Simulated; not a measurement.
A run of the program is set up as follows.

Contents of input.yaml:

```yaml
crystal:
  lattice:
    - [3.8004703723, 0.0, 0.0]
    - [-1.9002351861, 3.2913038887, 0.0]
    - [0.0, 0.0, 7.0790864]
  atoms:
    - { symbol: Te, position: [0.6666666667, 0.3333333333, 0.2265916] }
    - { symbol: Te, position: [0.3333333333, 0.6666666667, 0.7734084] }
    - { symbol: Si, position: [0.0, 0.0, 0.0] }
hamiltonian:
  xc: pbesol
  pseudopotentials: { kind: paw }
kpoints:
  mp_grid: { grid: [8, 8, 4] }
scf:
  occupations: { method: gaussian, width: 0.02 }
output:
  forces: true
  stress: true
  eigenvalues: true
```

Potentials or basis: built-in PAW.

The run is started by

```bash
$ dft run input.yaml --threads 2 --pin off --max-ram 5632MiB --backend cpu --events-out ev --progress --plain --runs-dir out
```

Q: Estimate the largest force.

A: 0.079 eV/Å.

Q: Predict the band gap on the k mesh.

A: None (metal or under the smearing width).

Stress tensor (GPa, compression positive):
```
-2.24  0.00  0.00
 0.00 -2.24  0.00
 0.00  0.00 -0.22
```

Caveat: this functional lacks dispersion, which binds the layers, so the pressure and a relaxed spacing across them are unreliable; the PAW data sets come from PBE, with cores solved anew for the run's functional, which leaves a small shift of forces and pressure. Spin-orbit coupling is left out, which matters for the levels of Te.
